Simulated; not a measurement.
## What moves the field gradients of BeH2O2?

Cell of run 1: a structure deposited in the COD.

Space group P2_12_12_1 (No. 19); a = 4.5259, b = 4.6314, c = 7.0193 Å.

```
site  Wyckoff  site symmetry       x       y       z
  Be       4a              1  0.0340  0.7046  0.6274
  H5       4a              1  0.2740  0.0940  0.5640
  H9       4a              1  0.3520  0.4270  0.7786
 O13       4a              1  0.1892  0.1081  0.0450
 O17       4a              1  0.1527  0.4120  0.7276
```

One atom of each set is listed.

Relaxed positions (PBE, cell held):

Be (0.0428, 0.6921, 0.6262)
H5 (0.2757, 0.0896, 0.5794)
H9 (0.3536, 0.4100, 0.7849)
O13 (0.1713, 0.1143, 0.0569)
O17 (0.1563, 0.3934, 0.7254)

All runs are DFT with the program (plane waves and PAW, scalar-relativistic unless spin–orbit coupling is named, Γ-centred meshes, Fermi–Dirac smearing where given) in this cell.

Run 1: PBE, atoms as given; 420 eV, 5×5×4 k-points, smearing 0.02 eV.
Run 2: PBE, atoms relaxed; 420 eV, 5×5×4 k-points, smearing 0.02 eV.
Run 3: r2SCAN, at the relaxed atoms; 500 eV, 5×5×4 k-points, smearing 0.02 eV.

```json
{"run": "1", "H5 V_zz (η)": "4.30 (0.05)", "H9 V_zz (η)": "3.89 (0.05)", "O13 V_zz (η)": "10.63 (0.51)", "O17 V_zz (η)": "10.73 (0.50)"}
{"run": "2", "H5 V_zz (η)": "?", "H9 V_zz (η)": "?", "O13 V_zz (η)": "?", "O17 V_zz (η)": "?"}
{"run": "3", "H5 V_zz (η)": "3.28 (0.06)", "H9 V_zz (η)": "3.22 (0.05)", "O13 V_zz (η)": "10.37 (0.48)", "O17 V_zz (η)": "10.27 (0.46)"}
```

V_zz in 10²¹ V/m²; 4 of the 5 sets of like atoms are followed.

Task: Estimate the row of run 2.

Result: H5: 3.37 (0.05); H9: 3.30 (0.05); O13: 9.92 (0.53); O17: 9.80 (0.50). It lies nearest to run 3, from whose tensors on these sites it differs by 0.48 at most (largest principal value of the difference, on O17). Taken one at a time, the positions of the atoms (as given or relaxed) move the tensors on these sites by up to 1.38 (largest principal value of the change, on O17), the functional (r2SCAN with its higher cutoff) by 0.48 (O17).

In runs 1, 3 the atoms aren't at the calculated equilibrium (largest force 0.92, 0.44 eV/Å).

Time and hardware: 3 timed runs behind this (inputs of 20 atoms) needed 35 to 96 s of wall time each, on one thread of Arm Neoverse V1. Launch command: `dft run input.yaml --threads 1 --pin off --max-ram 2560MiB --backend cpu --events-out ev --progress --plain --runs-dir out`. The hosts were shared, and the program was a development build.
